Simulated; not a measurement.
**CuCl: deformation potentials from a series**

```
CELL_PARAMETERS angstrom
3.91000 0.00000 0.00000
-1.95500 3.38616 0.00000
0.00000 0.00000 6.42000
ATOMIC_POSITIONS crystal
Cu 0.33333 0.66667 0.00000
Cu 0.66667 0.33333 0.50000
Cl 0.33333 0.66667 0.38500
Cl 0.66667 0.33333 0.88500
```

Atoms are numbered in the order listed.

The conventional cell has a = 3.910 Å, b = 3.910 Å, c = 6.420 Å, α = 90.00°, β = 90.00°, γ = 120.00°. Cu (atom 1) has 4 Cl at 2.38 to 2.47 Å as nearest neighbours. Cl (atom 3) has 4 Cu at 2.38 to 2.47 Å as nearest neighbours.

The geometry is COD entry 9008865, unchecked; take it as a test cell.

Computed with an electronic-structure code, DFT, PBEsol, all-electron LAPW, scalar-relativistic.

Sampling and basis: a Γ-centred 12×12×7 k mesh, Fermi–Dirac smearing of 0.03 eV, basis error target 1 meV/atom, no spin polarisation.

The strain is applied along the Cartesian axes of the cell as listed (the other components stay zero). Fractional coordinates are held (clamped ions).

Only quantities that a quadratic follows smoothly over the whole series are listed; rougher ones are left out.

```csv
εxx = εyy,direct gap at Γ (eV)
-0.0300,0.434
-0.0200,0.401
-0.0100,0.369
0.0000,0.339
0.0200,0.285
0.0300,0.261
```

**Question.** Fit the series and give the slopes at zero strain.

**Answer.** Least-squares fits y = p0 + p1 x + p2 x² to the rows give direct gap at Γ (eV): p1 = -2.89, p2 = 9.3.

**Question.** One run, at εxx = εyy = 0.0100, is withheld. Predict its row.

**Answer.** The fits give 0.311; the run gave 0.311.

Time and hardware: 7 timed runs behind this (inputs of 4 atoms) needed 93 s to 2.5 min of wall time each (median 1.8 min), on one thread of Arm Neoverse V2 or Intel Xeon Platinum 8488C (Sapphire Rapids). Launch command: `dft run input.yaml --threads 1 --pin off --max-ram 6144MiB --backend cpu --events-out ev --progress --plain --runs-dir out`. The hosts were shared with other jobs. The program was a development build.
